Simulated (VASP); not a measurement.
MoSe2, a slab with vacuum:

```xyz
3
Lattice="3.2834 0.0000 0.0000 -1.6417 2.8435 0.0000 0.0000 0.0000 21.2250" Properties=species:S:1:pos:R:3 pbc="T T T"
Se    0.0000    1.8957    8.9358
Se    0.0000    1.8957   12.2892
Mo    1.6417    0.9478   10.6125
```

Base run:

```yaml
Program: VASP 6.6.1
Functional: HSE06
Potentials_or_basis: VASP PAW PBE potentials, release 64 (Se, Mo_sv)
Cutoff: 520 eV
k_mesh: 9 × 9 × 1
Occupations: gaussian, width 0.03 eV
Spin: no spin polarisation
```

Its results: band gap on the k mesh 2.03 eV, direct; largest force 0.491 eV/Å.

Task: The run is repeated on the same cell with these changes: functional from HSE06 to PBE0. What comes out?

Result: Band gap on the k mesh 2.67 eV, direct; largest force 0.480 eV/Å.

Caveats: the PAW data sets were made with another functional, which shifts forces and pressure a little; the cell's inner coordinates are idealised or old, which leaves forces on the atoms.

Wall-clock times with 3 atoms in the input: HSE06 band structure, 13 min; PBE0 band structure, 14 min. They ran on 4 MPI ranks of Intel Xeon Platinum 8488C (Sapphire Rapids). Launch command: `mpirun -np 4 vasp_std > vasp.out`. This isn't a like-for-like benchmark. The hosts were shared, so the times are rough.
